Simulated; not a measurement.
RbCaH3: convergence with k mesh

Input of the first run (k mesh 2 × 2 × 2); the others differ in this setting and in those tied to it:

The input input.yaml:

```yaml
crystal:
  lattice:
    - [4.547, 0.0, 0.0]
    - [0.0, 4.547, 0.0]
    - [0.0, 0.0, 4.547]
  atoms:
    - { symbol: Rb, position: [0.01461, -0.004937, 0.003595] }
    - { symbol: Ca, position: [0.493067, 0.507604, 0.501605] }
    - { symbol: H, position: [0.493799, 0.501064, -0.002141] }
    - { symbol: H, position: [0.499859, 0.002515, 0.490856] }
    - { symbol: H, position: [0.004916, 0.501223, 0.510391] }
hamiltonian:
  xc: lda
  pseudopotentials: { kind: paw }
kpoints:
  mp_grid: { grid: [2, 2, 2] }
scf:
  occupations: { method: fermi_dirac, width: 0.05 }
output:
  forces: true
  stress: true
  eigenvalues: true
```

Potentials or basis: built-in PAW.

The run is started by

```bash
$ dft run input.yaml --threads 2 --pin off --max-ram 5632MiB --backend cpu --events-out ev --progress --plain --runs-dir out
```

The cell isn't the ideal one: atoms moved at random, drawn with an rms of 0.05 Å.

Hardware: 2 threads of Arm Neoverse V1, with other jobs on the host.

Question: The values tried are 2 × 2 × 2, 3 × 3 × 3, 4 × 4 × 4, 5 × 5 × 5, 7 × 7 × 7, 8 × 8 × 8, 10 × 10 × 10, loosest first. From which on does the energy stay within 1 meV/atom of the tightest run that finished?

Answer: From 3 × 3 × 3 on.

| k mesh | energy less the tightest run, at zero smearing (meV/atom) | pressure (GPa) | largest force (eV/Å) | gap on the mesh (eV) | SCF cycles | CPU time (s) | peak memory (GiB) |
| --- | --- | --- | --- | --- | --- | --- | --- |
| 2 × 2 × 2 | 18.61 | -1.83 | 0.303 | 2.918 | 6 | 1.1 | 0.28 |
| 3 × 3 × 3 | -0.21 | -2.37 | 0.310 | 3.779 | 6 | 2.1 | 0.3 |
| 4 × 4 × 4 | 0.05 | -2.35 | 0.310 | 2.931 | 6 | 4.7 | 0.35 |
| 5 × 5 × 5 | 0.00 | -2.35 | 0.310 | 3.274 | 6 | 7.9 | 0.39 |
| 7 × 7 × 7 | 0.00 | -2.35 | 0.310 | 3.111 | 6 | 21 | 0.53 |
| 8 × 8 × 8 | 0.00 | -2.35 | 0.310 | 2.931 | 6 | 34 | 0.64 |
| 10 × 10 × 10 | 0.00 | -2.35 | 0.310 | 2.931 | 6 | 66 | 0.96 |

Against the tightest run, the pressure stays within 0.1 GPa from 3 × 3 × 3 on; the largest force stays within 0.005 eV/Å from 3 × 3 × 3 on; the gap on the mesh stays within 0.01 eV from 8 × 8 × 8 on. Meshes of other sizes hit other points, so gaps and Fermi surfaces needn't settle smoothly. The tightest run that finished is the yardstick and may itself not be fully converged.

Caveat, for the tightest run too: the PAW data sets come from PBE, with cores solved anew for the run's functional, which leaves a small shift of forces and pressure.
